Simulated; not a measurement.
# InGaN2: an elastic constant from a strain scan

Method: DFT PBEsol, scalar-relativistic, plane waves, PAW. Cutoff 420 eV, Γ-centred 12×12×6 k-points, Gaussian smearing of 0.03 eV. No spin polarisation. Energies are free energies at this smearing, counted from the undisturbed cell; pressure is positive in compression.

Reference structure (relaxed at this level; it needn't be the usual structure):

```
CELL_PARAMETERS angstrom
3.35356 0.00000 0.00000
-1.67678 2.90426 0.00000
0.00000 0.00000 5.49971
ATOMIC_POSITIONS crystal
In 0.00000 0.00000 0.99711
Ga 0.66667 0.33333 0.49592
N 0.66667 0.33333 0.14601
N 0.00000 0.00000 0.60256
```

The cell is strained by ε times the Voigt pattern (0, 0, 0, 0, 0, 1) (xx, yy, zz, yz, xz, xy; engineering shear) with fractional coordinates fixed. The cell holds 4 atoms in V0 = 53.57 Å³. The stress column is τ = (1/V0) dE/dε, got from the stress tensor σ (compression positive) at each point as −det(1 + εP) σ : P(1 + εP)⁻¹, with P the pattern as a tensor.

```csv
ε,ΔE (meV/atom),τ (GPa)
-0.0175,1.465,-2.013
-0.0150,1.079,-1.725
-0.0125,0.750,-1.437
-0.0100,0.481,-1.150
-0.0075,0.272,-0.863
-0.0050,0.122,-0.575
0.0000,0.000,0.000
0.0050,0.122,0.575
0.0075,0.272,0.863
0.0100,0.481,1.150
0.0125,0.750,1.437
0.0150,1.079,1.725
0.0175,1.465,2.013
0.0200,?,?
```

Q: Which combination of elastic constants does this scan measure, and how large is it?

A: For small ε, τ = τ0 + Kε with K = pᵀCp, which for this pattern is C66 in the Cartesian frame shown. The parabola through τ at ε = -0.0050, 0 and 0.0050 has slope K = 115 GPa at zero. The energies per cell, E = NΔE, of the same two points give K = 2[E(ε₊)/ε₊ − E(ε₋)/ε₋]/[(ε₊ − ε₋)V0] = 116 GPa, in agreement. These are clamped-ion values.

Q: Predict the withheld row at ε = 0.0200 from the harmonic law, and compare.

A: ΔE = V0(τ0 ε + Kε²/2)/N = 1.922 meV/atom and τ = 2.30 GPa. The calculation gives 1.918 meV/atom and 2.30 GPa, a miss of 0.01 meV/atom at most, so the harmonic law still holds here.

Forces appear on the atoms along this scan, and letting them relax would lower the energy and soften the response.

Cost: 8 runs of about 3.5 core-minutes in all, on Intel Xeon 6975P-C (Granite Rapids) (shared hosts).